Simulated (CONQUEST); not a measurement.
Crystal: CdSe.

```xyz
4
Lattice="4.3420 0.0000 0.0000 0.0000 4.3420 0.0000 0.0000 0.0000 6.1405" Properties=species:S:1:pos:R:3 pbc="T T T"
Cd    0.0000    0.0000    0.0000
Cd    2.1710    2.1710    3.0703
Se    0.0000    2.1710    4.6054
Se    2.1710    0.0000    1.5351
```

Measurements of this composition are mostly on another form, of space group No. 186.

* Program: CONQUEST 1.3
* Task: single point
* Functional: PBE
* Potentials or basis: PseudoDojo NC PBE, SZP, grid cutoff 120 Ha
* k mesh: 6 × 6 × 5
* Occupations: fermi-dirac, width 0.05 eV
* Spin: no spin polarisation

On this cell: pressure 3.1 GPa; largest force zero by symmetry; band gap on the k mesh 0.86 eV.

The same run follows on a disturbed copy (atoms moved at random, drawn with an rms of 0.05 Å):

```xyz
4
Lattice="4.3420 0.0000 0.0000 0.0000 4.3420 0.0000 0.0000 0.0000 6.1405" Properties=species:S:1:pos:R:3 pbc="T T T"
Cd    0.0212    4.3026    0.0083
Cd    2.1922    2.1315    3.0786
Se    2.1484    0.0349    1.5878
Se    4.3194    2.2059    4.6580
```

What does the disturbed cell give?

The energy moves by +16.2 meV/atom; pressure 3.3 GPa; largest force 0.666 eV/Å; band gap on the k mesh 0.80 eV.

Forces on the atoms (eV/Å):
```
Cd  -0.231  0.524  0.316
Cd  -0.231  0.524  0.316
Se   0.244 -0.536 -0.310
Se   0.244 -0.536 -0.310
```

Caveats: the atomic basis is small; the basis of atomic orbitals isn't converged, which shifts pressures, moduli and gaps; the box holds several primitive cells, so bands are folded and the points are those of the box's own zone (some runs); an odd mesh through Γ misses points on the zone boundary, where band edges often lie (some runs).

Timing: of two timed runs behind this (PBE single point), the shorter took 18 s of wall time and the longer 24 s, on one thread of Intel Xeon 6975P-C (Granite Rapids). Launch command: `Conquest`. The hosts were shared, so the times are rough.
